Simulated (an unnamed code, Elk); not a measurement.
## Fitting the PBEsol energy curve of SnTe

The structure is cubic, space group F-43m (No. 216). Conventional cell: a = 7.222 Å, b = 7.222 Å, c = 7.222 Å, α = 90.00°, β = 90.00°, γ = 90.00°. Te (site symmetry -43m) is surrounded by 4 Sn at 3.13 Å. Sn (site symmetry -43m) has 4 Te at 3.13 Å as nearest neighbours.

Measurements of this composition are mostly on another form, of space group No. 225.

The cell was scaled at fixed shape and fractions and run with Elk, all-electron APW+lo, large basis; PBEsol, k mesh 7 × 7 × 7 on the cell of 2 atoms, fermi-dirac occupations of 0.05 eV, no spin polarisation, no spin-orbit coupling. Energies are those that the program minimises, any entropy of the smearing included.

```tsv
V (Å³/atom)	energy over the lowest row (meV/atom)
44.2653	0.00
45.2071	1.00
46.1489	?
47.0907	11.75
48.0325	21.16
48.9743	32.75
49.9161	46.40
```

Question: Fit the third-order Birch-Murnaghan form, give V0, B0 and B′, and predict the energy left open.

Answer: With y = (V0/V)^(2/3), E = E0 + (9 V0 B0/16) [(y - 1)³ B′ + (y - 1)² (6 - 4y)]. Least squares through the rows shown give V0 = 44.4577 Å³/atom, E0 = -0.06 meV, B0 = 26.68 GPa (1 eV/Å³ = 160.218 GPa) and B′ = 3.72, with a largest miss of 0.05 meV. At V = 46.1489 the form with these constants gives 4.99 meV; the run gave 5.02 meV an atom. Other set-ups at this level, from all their volumes (Å³/atom, GPa): unnamed code, all-electron LAPW, scalar-relativistic: V0 44.442, B0 26.47.

Wall-clock times with 2 atoms in the input: PBEsol equation of state in the unnamed code, 72 s on one thread of Intel Xeon Platinum 8375C (Ice Lake). The times give a sense of scale. The hosts were shared, and the unnamed code was a development build.
